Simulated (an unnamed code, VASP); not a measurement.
## S: VASP beside the unnamed code

The input INCAR:

```
SYSTEM = S
PREC = Accurate
ENCUT = 600
EDIFF = 1E-6
ISMEAR = 0
SIGMA = 0.02
LREAL = .FALSE.
LASPH = .TRUE.
NELM = 100
ALGO = Normal
ISIF = 3
LWAVE = .FALSE.
LCHARG = .FALSE.
GGA = PS
IBRION = 2
NSW = 80
EDIFFG = -0.01
```

File KPOINTS:

```
regular mesh
0
G
  9 9 6
  0 0 0
```

The input POSCAR:

```
S
1.0
    4.2570596055      0.0000000000      0.0000000000
   -2.1285298028      3.6867217638      0.0000000000
    0.0000000000      0.0000000000      4.4411077286
S
3
Direct
    0.1983762863      0.0000000000      0.1666666667
    0.0000000000      0.1983762863      0.8333333333
    0.8016237137      0.8016237137      0.5000000000
```

Input for the unnamed code:

```yaml
crystal:
  lattice:
    - [4.2570596055, 0.0, 0.0]
    - [-2.1285298028, 3.6867217638, 0.0]
    - [0.0, 0.0, 4.4411077286]
  atoms:
    - { symbol: S, position: [0.1983762863, 0.0, 0.1666666667] }
    - { symbol: S, position: [0.0, 0.1983762863, 0.8333333333] }
    - { symbol: S, position: [0.8016237137, 0.8016237137, 0.5] }
basis:
  ecutwfc: 420
kpoints:
  mp_grid: { grid: [9, 9, 6] }
hamiltonian:
  xc: pbesol
scf:
  occupations: { method: gaussian, width: 0.02 }
output:
  forces: true
  stress: true
  eigenvalues: true
relax:
  adjacent_minimum: "off"
  f_tol: 0.01
  max_steps: 60
  cell: { stress_tol: 0.1 }
```

Alike in both runs: task relaxation of cell and atoms; functional PBEsol; k mesh 9 × 9 × 6; occupations gaussian, width 0.02 eV; no spin polarisation.

|  | VASP | unnamed code |
| --- | --- | --- |
| version | VASP 6.6.1 | unnamed code |
| potentials or method | VASP PAW PBE potentials, release 64 (S) | scalar-relativistic, plane waves, PAW |
| plane-wave cutoff (eV) | 600 | 420 |
| valence electrons in the cell | 18 | 18 |

```csv
,VASP,unnamed code,unnamed code less VASP
"gap on the k mesh at the Fermi level, each at its own relaxed structure (eV)",2.01,1.90,-0.107
relaxed volume (Å³/atom),24.99,24.74,-0.250
relaxed cell length with the largest relative difference (Å),4.441,4.414,-0.0274
energy change over the relaxation (meV/atom),-3,-2,+1.0
```

Caveats: the PAW data sets were made with another functional, which shifts forces and pressure a little (VASP); an odd mesh through Γ misses points on the zone boundary, where band edges often lie. Zero-point motion and thermal expansion aren't in these numbers.
